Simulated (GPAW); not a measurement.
Pt:

```
CELL_PARAMETERS angstrom
2.76067 0.00000 0.00000
-1.38033 2.39081 0.00000
0.00000 0.00000 4.79213
ATOMIC_POSITIONS crystal
Pt 0.33333 0.66667 0.25000
Pt 0.66667 0.33333 0.75000
```

This isn't the form of Pt at room conditions, which is fcc.

```yaml
Program: GPAW 26.7.0
Task: relaxation of cell and atoms
Functional: PBEsol
Dispersion: D3
Potentials_or_basis: PAW data sets generated in the run's folder for this functional
Cutoff: 600 eV
Basis: pw
k_mesh: 8 × 8 × 4
Occupations: fermi-dirac, width 0.05 eV
Spin: no spin polarisation
```

At the start: pressure -17.6 GPa; volume 15.81 Å³/atom.

Q: Where does the relaxation end?

A: Over 7 steps the energy falls by 69.0 meV/atom and the volume is 14.71 Å³/atom (-7.0 %); space group P6_3/mmc (No. 194, to 0.05 Å).

Step by step:
```
step  energy change (eV)  largest force (eV/Å)  pressure (GPa)  volume (Å³)
   1              0.0000                0.0000          -17.61        31.63
   2             -0.0997                0.0000           -9.31        30.47
   3             -0.1331                0.0000            1.60        29.29
   4             -0.1349                0.0000            0.25        29.41
   5             -0.1369                0.0000           -0.67        29.49
   6             -0.1378                0.0000           -0.51        29.46
   7             -0.1379                0.0000           -0.12        29.42
```

Final structure:
```
CELL_PARAMETERS angstrom
2.71659 0.00000 0.00000
-1.35830 2.35264 0.00000
0.00000 0.00000 4.60298
ATOMIC_POSITIONS crystal
Pt 0.33333 0.66667 0.25000
Pt 0.66667 0.33333 0.75000
```

Caveat: the real-space grid changes only in steps as the cell moves; pairwise dispersion overbinds metals, which lowers pressure and volume.

The PBEsol+D3 cell relaxation behind this (2 atoms in its input) took 1.9 min of wall time on one thread of Arm Neoverse V1. The host was shared, so the time is rough.
